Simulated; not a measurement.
A 4-atom cell of NaLaS₂ (P4/mmm) from a materials database, relaxed with r2SCAN, was run under altered settings. All numbers are computed, without spin polarisation but where a row says otherwise.

```
Na La S
1.0
     4.19646    0.00000    0.00000
     0.00000    4.19646    0.00000
     0.00000    0.00000    5.65303
Na La S
1 1 2
Direct
  0.00000 0.00000 0.00000
  0.50000 0.50000 0.50000
  0.00000 0.00000 0.50000
  0.50000 0.50000 0.00000
```

The base run's other keys:
```yaml
kpoints:
  mp_grid: { grid: [4, 4, 2] }
hamiltonian:
  xc: hse06
scf:
  occupations: { method: fixed }
  n_extra_bands: 5
```

It takes 15 iterations with 1927 plane waves at 420 eV and 12 k points, and leaves a mean stress of +0.02 GPa. The gap over this mesh is 1.478 eV. It ran on 4 threads of Arm Neoverse N1, with other jobs on the host.

Outcomes, with energy and stress as changes against the base:
```csv
setting,outcome,ΔF (meV/atom),Δ mean stress (GPa),gap on the mesh (eV),iterations,wall time
"PBE hybrid, exx coeff 0.3, omega 0.1 1/Å",converged,–,-0.2,2.035,16,25 s
"PBE hybrid, exx coeff 1.0, unscreened",converged,–,-1.7,7.177,23,32 s
"PBE hybrid, exx coeff 0.3, omega 0.3 1/Å",converged,–,0.0,1.386,15,25 s
"scf.exx.q_mesh: [3, 3, 3]",refused,–,–,–,–,1.6 s
scf.convergence.dr2_threshold: 1e-12,converged,0.0,0.0,1.478,20,26 s
```
A dash marks a value that wasn't obtained or can't be compared. Stress is positive in compression. The base took 25 s. The base's mesh is coarse for a hybrid, so its own values aren't converged.

- PBE hybrid, exx coeff 0.3, omega 0.1 1/Å. That is 30 % exact exchange, screened with ω = 0.1 1/Å, against HSE06's 25 % screened at 0.208 1/Å. The mean stress moves by -0.2 GPa and the gap on the mesh by +0.557 eV (to 2.035). Totals of different functionals aren't comparable. The program warns that on this mesh the truncation of the exchange isn't bounded, so part of the change can be an error of the mesh.
- PBE hybrid, exx coeff 1.0, unscreened. That is 100 % exact exchange, at all ranges, against HSE06's 25 % screened at 0.208 1/Å. The mean stress moves by -1.7 GPa and the gap on the mesh by +5.699 eV (to 7.177). Totals of different functionals aren't comparable.
- PBE hybrid, exx coeff 0.3, omega 0.3 1/Å. That is 30 % exact exchange, screened with ω = 0.3 1/Å, against HSE06's 25 % screened at 0.208 1/Å. The mean stress moves by 0.0 GPa and the gap on the mesh by -0.092 eV (to 1.386). Totals of different functionals aren't comparable.
- scf.exx.q_mesh: [3, 3, 3]. It is rejected at once. Error: invalid value for `scf.exx.q_mesh`: must divide elementwise kpoints.mp_grid.grid

Within 1 meV an atom, 0.1 GPa and 0.005 eV of the base stay: scf.convergence.dr2_threshold: 1e-12.

The runs are scalar-relativistic, without spin-orbit coupling.

The program warns that its thresholds are loose for a hybrid's stress.

The meshes of the hybrids are coarse, so their gaps aren't converged to the digits shown.
